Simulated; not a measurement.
# 27Al NMR of the central transition in AlPO₄

Cell: a computed structure from the Materials Project (it need not be an observed phase), taken as it stands.

Space group P6_422 (No. 181); a = 5.1133, c = 11.2544 Å, γ = 120.00°.

| site | Wyckoff | site symmetry | x | y | z |
| --- | --- | --- | --- | --- | --- |
| Al | 3d | 222 | 0.5000 | 0.5000 | 0.1667 |
| P | 3c | 222 | 0.5000 | 0.0000 | 0.0000 |
| O | 12k | 1 | 0.7731 | 0.5791 | 0.7440 |

One atom of each set is listed.

The numbers come from a DFT calculation (PBE, plane waves and PAW, scalar-relativistic, 420 eV cutoff, Γ-centred 5×5×2 k-points, Fermi–Dirac smearing 0.02 eV).

27Al has I = 5/2 and Q = 146.6 mb (Pyykkö 2018); at 14.1 T its Larmor frequency is ν₀ = 156.6 MHz. Only the quadrupole interaction is simulated: positions count from each site's isotropic chemical shift, and J coupling is left out, as are shift anisotropy and dipolar coupling, which fast spinning averages.

Simulated pattern of one Al site (fast magic-angle spinning, Gaussian broadening 0.04 kHz):

```
offset (kHz)  height
      -2.034       0
      -1.980       0
      -1.926       5
      -1.873       8
      -1.819       9
      -1.766       9
      -1.712       9
      -1.658       9
      -1.605      10
      -1.551      13
      -1.498      27
      -1.444      30
      -1.391      31
      -1.337      33
      -1.283      36
      -1.230      39
      -1.176      44
      -1.123      52
      -1.069      99
      -1.015      98
      -0.962      77
      -0.908      71
      -0.855      68
      -0.801      68
      -0.747      70
      -0.694      75
      -0.640      89
      -0.587     100
      -0.533      76
      -0.480      65
      -0.426      59
      -0.372      54
      -0.319      50
      -0.265      47
      -0.212      45
      -0.158      43
      -0.104      39
      -0.051      11
       0.003       0
       0.056       0
```

Question: Which |C_Q| and η does the pattern imply?

Answer: The pattern spans 1.87 kHz before broadening and its centre of gravity is at -0.804 kHz, which fixes P_Q; the places of the horns and steps fix η. That gives P_Q = 4.58 MHz, |C_Q| = 4.40 MHz and η = 0.51. The sign of C_Q can't be read from the pattern.

At this cell the PBE pressure is 6 GPa, so with PBE the cell would grow if it were relaxed. The entry's cell may itself be off. The largest force is 0.6 eV/Å, so the atoms aren't at the calculated equilibrium and relaxing them would move these values.

Cost: the run behind this (18 atoms in its input) needed 11 s of wall time on one thread of AMD EPYC 9R14 (Zen 4). Launch command: `dft run input.yaml --threads 1 --pin off --max-ram 2560MiB --backend cpu --events-out ev --progress --plain --runs-dir out`. The host was shared, so the time is rough. The program was a development build.
